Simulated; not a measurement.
The calculation used DFT PBE, scalar-relativistic, plane waves, PAW. Settings: cutoff 420 eV, Γ-centred meshes spaced at most about 0.3 Å⁻¹, and about 0.25 Å⁻¹ or finer for metals (2π included), Gaussian smearing. Spin is collinear.

These are static total energies at zero pressure.

Compare these two cells of Mn2Co3Ge, each relaxed at this level.

A. (parallel moments up to 2.8 μB, with smaller opposite ones on Ge)

```cif
data_structure
_symmetry_space_group_name_H-M 'R-3m:H'
_symmetry_Int_Tables_number 166
_cell_length_a 3.8217
_cell_length_b 3.8217
_cell_length_c 20.2217
_cell_angle_alpha 90.000
_cell_angle_beta 90.000
_cell_angle_gamma 120.000
_cell_volume 255.77
loop_
_atom_site_label
_atom_site_type_symbol
_atom_site_symmetry_multiplicity
_atom_site_Wyckoff_symbol
_atom_site_fract_x
_atom_site_fract_y
_atom_site_fract_z
_atom_site_occupancy
Mn1 Mn 6 c 0.33333 0.66667 0.05132 1
Ge1 Ge 3 a 0.00000 0.00000 0.00000 1
Co1 Co 6 c 0.00000 0.00000 0.12508 1
Co2 Co 3 b 0.33333 0.66667 0.16667 1
```

B. (parallel moments up to 3.5 μB)

```cif
data_structure
_symmetry_space_group_name_H-M 'P6_3/mmc'
_symmetry_Int_Tables_number 194
_cell_length_a 4.7868
_cell_length_b 4.7868
_cell_length_c 7.6291
_cell_angle_alpha 90.000
_cell_angle_beta 90.000
_cell_angle_gamma 120.000
_cell_volume 151.39
loop_
_atom_site_label
_atom_site_type_symbol
_atom_site_symmetry_multiplicity
_atom_site_Wyckoff_symbol
_atom_site_fract_x
_atom_site_fract_y
_atom_site_fract_z
_atom_site_occupancy
Mn1 Mn 4 f 0.66667 0.33333 0.56558 1
Ge1 Ge 2 a 0.00000 0.00000 0.50000 1
Co1 Co 6 h 0.65345 0.82672 0.75000 1
```

**Question.** Which form is favoured at zero pressure, and by what margin per atom?

**Answer.** B is lower, by 0.40 eV/atom. A has space group R-3m (No. 166), 14.2 Å³/atom and no gap on its mesh; B has space group P6_3/mmc (No. 194), 12.6 Å³/atom and no gap. Counting Co or Mn atoms around Ge (for each partner element, those within 1.25 times its shortest distance or 1.15 times the sum of covalent radii, where it is the nearest in units of that sum or under 1.3), A has Ge 8 and B has Ge 12. The denser one is the lower, and pressure would at first widen the difference. Origin: A, invented; B, reached from a Materials Project cell.

Another magnetic order may lie lower. Cells relaxed within their symmetry can be saddle points.
